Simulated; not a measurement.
The cell is COD entry 1537782, as deposited and not checked against the literature; nothing was relaxed.

Below is the log of a run of the program.

```
Warning: crystal.symmetry: narrowed to the stabiliser of the k-point mesh — unitary ops 16 → 4; excluded 12 operations that carry a point of the 13×13×12 mesh (shift [0, 0, 0]) off the mesh (the run samples exactly the mesh kpoints.mp_grid names, as under crystal.symmetry.detect: false, and its converged state has the mesh's symmetry, not the crystal's; ε∞, the Born charges and the force constants of a linear response (`dielectric:` by the response, `phonons.method: dfpt`) are averaged over those of the crystal's operations that the state keeps within a tolerance, where `mesh_tensors`, `unaveraged_element` or `gamma_mean_max_change_ev_ang2` stands beside them; a row that `dielectric.field_direction` solves alone is averaged likewise, with nothing beside; a Γ-centred mesh of equal divisions is mapped onto itself by every operation and keeps the whole group, as does a half-shifted one under kpoints.further_shifts: images)
Pa: projections on atomic orbitals take those of the free atom 1s2 2s2 2p6 3s2 3p6 3d10 4s2 4p6 4d10 4f14 5s2 5p6 5d10 5f2 6s2 6p6 6d1 7s2, of charge +0.00 (hamiltonian.pseudopotentials.projection_atoms)
LAPW: plane waves up to 7.614 Å⁻¹, error target 5.0e-4 eV per atom; small_component_spin mean_spin; Pa in spheres of 1.612 Å, 31 of its electrons in bands, Dirac shells []
band count auto-derived: 25 (N_el = 31.0; filled up to band 16; 20 by the electrons, moments and atoms)
Engine: dft
Pseudopotentials: kind: all_electron
Pseudopotential: Pa, LAPW, valence charge 31, Koelling and Harmon's equation, gaussian nucleus
Functional definition: PBE
  parameter kappa = 0.804
  parameter beta = 0.06672455060314922
  exchange = pbe_x(kappa = kappa, mu = beta*pi^2/3)
  correlation = pbe_c(beta = beta)
Crystal: 1 atoms, lattice volume = 25.179 Å³
Basis set: ecut = 220.86672794667555 eV, 183 PW (Γ), exchange–correlation at level 2
Bands: 25, of which v1, the nominal top of the filled ones, is band 16 counted from 1 (15 counted from 0)
Symmetry: 4 space group operations
k-points: 553 of 2028
Non-local potential: Pa, projectors of the file, none
Initial density: superposition of atomic densities (chi_scale 0.1, normalization cell)
Initial wavefunctions: plane waves of lowest kinetic energy (no species holds an atomic orbital)
Functional: x = pbe(κ = 0.804, μ = 0.2195149727645171), c = pbe(β = 0.06672455060314922)
iter 1 solved again at ethr=1.00e-3 eV; its pass at ethr=1.00e-1 eV (dr2=3.10e-1 eV) is discarded
SCF iter   1: F=—  HF=-739900.791139 eV  |F-HF|=—  |Δ(HF+E_count)|=         —  Δρ=3.90e-2  dr2=3.11e-1  ethr=1.00e-3  ⟨swp⟩=2.2  Hψ=84639  notcnv=0
preconditioner: auto → Kerker (q_TF=auto, 2.825 Å⁻¹)  [metal: Δε(μ)=0.001 eV  Ē_g=14.327 eV  σ=0.050 eV  W_gap=0.01  n_scr=12 (ndim 8)  ℏωp=24.5 eV  f_vac=0.000  D(μ)=1.34/eV (n_scr^D=12)]
iter 2 solved again at ethr=9.03e-5 eV; its pass at ethr=1.00e-3 eV (dr2=2.80e-2 eV) is discarded
SCF iter   2: F=—  HF=-739898.757637 eV  |F-HF|=—  |Δ(HF+E_count)|=    2.03e0  Δρ=9.71e-3  dr2=2.80e-2  ethr=9.03e-5  ⟨swp⟩=2.0  Hψ=72839  notcnv=0
SCF iter   3: F=—  HF=-739898.575635 eV  |F-HF|=—  |Δ(HF+E_count)|=   1.82e-1  Δρ=1.04e-2  dr2=2.76e-2  ethr=9.03e-5  ⟨swp⟩=2.9  Hψ=45085  notcnv=0
SCF iter   4: F=—  HF=-739898.561534 eV  |F-HF|=—  |Δ(HF+E_count)|=         —  Δρ=3.62e-3  dr2=4.01e-3  ethr=8.92e-5  ⟨swp⟩=2.0  Hψ=39526  notcnv=0
the basis was enlarged: its passes take 758.5 KiB over the memory plan, 1 of 1 planned eigensolver slots
SCF iter   5: F=—  HF=-739898.556946 eV  |F-HF|=—  |Δ(HF+E_count)|=   4.59e-3  Δρ=2.60e-3  dr2=2.05e-3  ethr=1.29e-5  ⟨swp⟩=2.0  Hψ=39420  notcnv=0
SCF iter   6: F=—  HF=-739898.556892 eV  |F-HF|=—  |Δ(HF+E_count)|=   5.37e-5  Δρ=1.55e-3  dr2=6.99e-4  ethr=6.60e-6  ⟨swp⟩=2.0  Hψ=39364  notcnv=0
SCF iter   7: F=—  HF=-739898.556237 eV  |F-HF|=—  |Δ(HF+E_count)|=   6.54e-4  Δρ=5.19e-4  dr2=8.80e-5  ethr=2.26e-6  ⟨swp⟩=2.0  Hψ=39347  notcnv=0
SCF iter   8: F=—  HF=-739898.556107 eV  |F-HF|=—  |Δ(HF+E_count)|=   1.30e-4  Δρ=8.12e-5  dr2=2.19e-6  ethr=2.84e-7  ⟨swp⟩=2.0  Hψ=39379  notcnv=0
SCF iter   9: F=—  HF=-739898.556106 eV  |F-HF|=—  |Δ(HF+E_count)|=   9.81e-7  Δρ=2.59e-5  dr2=2.57e-7  ethr=7.05e-9  ⟨swp⟩=2.0  Hψ=39386  notcnv=0
SCF iter  10: F=-739898.556106 eV  HF=-739898.556106 eV  |F-HF|=1.61e-8  |Δ(HF+E_count)|=   1.72e-7  Δρ=6.77e-6  dr2=1.42e-8  ethr=8.29e-10  ⟨swp⟩=2.0  Hψ=39379  notcnv=0
SCF 1 converged in 10 iterations: F = -739898.556106 eV  dr2 = 1.42e-8
NSCF: frozen V_eff on 65 k-points
SCF converged after 10 iterations
Free energy (F): -739898.556106 eV
Harris-Foulkes:  -739898.556106 eV  (|F-HF|=1.61e-8)
Internal energy: -739898.534280 eV  (E = F + TS)
E sigma→0 (E₀):  -739898.545193 eV
Entropy (-TS):   -0.021826 eV (-21.826 meV/atom)
Fermi energy:    26.621672 eV
--- Per-component energies (eV) ---
  E_band       = -2020.273723
  E_kinetic    = 887797.121692
  E_xc         = -12689.781035
  E_electrostatic = -1615005.874936  (all electrons and nuclei)
  E_smearing   = -0.021826  (= −TS)
  E_closure    = 0.000000  (closes the sum)
  E_atoms      = -739890.188159  (free atoms, spherical and without spin; not in F)
  Σ components = -739898.556106   (vs F -739898.556106, Δ=0.00e0)
  Basis errors (estimates in eV, not in F): energy 8.2e-5 per atom: plane waves 6.6e-5 (3.5e-5 summed), levels above the bands 6.1e-55, relativity 1.7e-8, radial functions 1.6e-5, core shells 3.6e-8; eigenvalues (radial functions only) 3.4e-7; not estimated: angular momenta, meshes, grids; target (lapw.basis_error) 5.0e-4; muffin-tin radii Pa 1.612 Å
--- Forces (eV/Å), atoms counted from 1 ---
  atom   1  Pa     0.00000000    -0.00000000     0.00000000
  max |Σ_I F_I| component: 1.48e-31 eV/Å
--- Stress (GPa, compression-positive) ---
       -0.779746      -0.189890      -0.021580
       -0.189890      -0.779746      -0.021580
       -0.021580      -0.021580      -2.907056
  P = ⅓ Tr σ = -1.4888 GPa (-14.888 kbar)
--- Band table (eV; the first three rows and the last of 553) ---
  k-point 0: bands = ["-264.6255", "-167.3305", "-167.3248", "-167.2773", "-63.4965", "-63.4585", "-63.4453", "-63.4405", "-63.4273", "-15.2767", "10.0039", "10.0109", "10.4634", "21.9874", "26.2695", "26.2758", "26.4865", "27.2110", "28.4506", "28.4521", "29.3695", "29.3808", "29.4503", "29.7869", "29.7940"]
  k-point 1: bands = ["-264.6255", "-167.3305", "-167.3248", "-167.2773", "-63.4965", "-63.4583", "-63.4451", "-63.4405", "-63.4273", "-15.2512", "9.6791", "10.0265", "10.4056", "22.3748", "26.0370", "26.2657", "26.8111", "27.2338", "28.4414", "28.4540", "28.8425", "29.4082", "29.4137", "29.7126", "30.6737"]
  k-point 2: bands = ["-264.6255", "-167.3306", "-167.3248", "-167.2773", "-63.4966", "-63.4578", "-63.4445", "-63.4406", "-63.4274", "-15.1807", "8.8824", "10.0692", "10.2511", "23.1845", "25.9796", "26.2396", "27.2084", "27.3018", "28.3590", "28.4363", "28.6286", "29.4058", "29.4915", "29.4942", "32.0461"]
  k-point 552: bands = ["-264.6255", "-167.3306", "-167.3249", "-167.2773", "-63.4982", "-63.4533", "-63.4420", "-63.4373", "-63.4284", "-14.5417", "7.2470", "7.3052", "8.8220", "22.7201", "23.3621", "27.1311", "27.6989", "27.7287", "28.0013", "28.8351", "28.8366", "28.9787", "36.3147", "36.5672", "36.7856"]
--- Löwdin populations: 1 site ---
  site symbol       q [e]
     0     Pa     90.9927
  spilling = 0.000080 (of n_electrons = 91.000000)
```

The cell and starting positions:

```
CELL_PARAMETERS angstrom
-1.97000 1.97000 1.62200
1.97000 -1.97000 1.62200
1.97000 1.97000 -1.62200
ATOMIC_POSITIONS crystal
Pa 0.00000 0.00000 0.00000
```

Parts of the input that the log doesn't repeat:

```yaml
  band_path:
    path:
      - [0.0, 0.0, 0.0]
      - [0.0, 0.0, 0.5]
      - [-0.5, 0.5, 0.5]
      - [0.0, 0.0, 0.0]
      - [0.4194764101, 0.4194764101, -0.4194764101]
      - [-0.4194764101, 0.5805235899, 0.4194764101]
      - [-0.5, 0.5, 0.5]
      - [0.0, 0.0, 0.5]
      - [0.25, 0.25, 0.25]
    npoints: 8
output:
  forces: true
  stress: true
  eigenvalues: true
  populations: true
  dos: { projected: true, de: 0.2, e_range: [-14, 8] }
```

Task: Write the input that produced this log.

Result: 
```yaml
crystal:
  lattice:
    - [-1.97, 1.97, 1.622]
    - [1.97, -1.97, 1.622]
    - [1.97, 1.97, -1.622]
  atoms:
    - { symbol: Pa, position: [0.0, 0.0, 0.0] }
kpoints:
  mp_grid: { grid: [13, 13, 12] }
  band_path:
    path:
      - [0.0, 0.0, 0.0]
      - [0.0, 0.0, 0.5]
      - [-0.5, 0.5, 0.5]
      - [0.0, 0.0, 0.0]
      - [0.4194764101, 0.4194764101, -0.4194764101]
      - [-0.4194764101, 0.5805235899, 0.4194764101]
      - [-0.5, 0.5, 0.5]
      - [0.0, 0.0, 0.5]
      - [0.25, 0.25, 0.25]
    npoints: 8
scf:
  occupations: { method: fermi_dirac, width: 0.05 }
hamiltonian:
  xc: pbe
  pseudopotentials: { kind: all_electron, lapw: { basis_error: 0.0005 } }
output:
  forces: true
  stress: true
  eigenvalues: true
  populations: true
  dos: { projected: true, de: 0.2, e_range: [-14, 8] }
```
This is the input that was run; digits and keys that the log doesn't show could differ in an equivalent one.

Timing: the run behind this took 47 s of wall time on one thread (processor not recorded). The program was a development build.
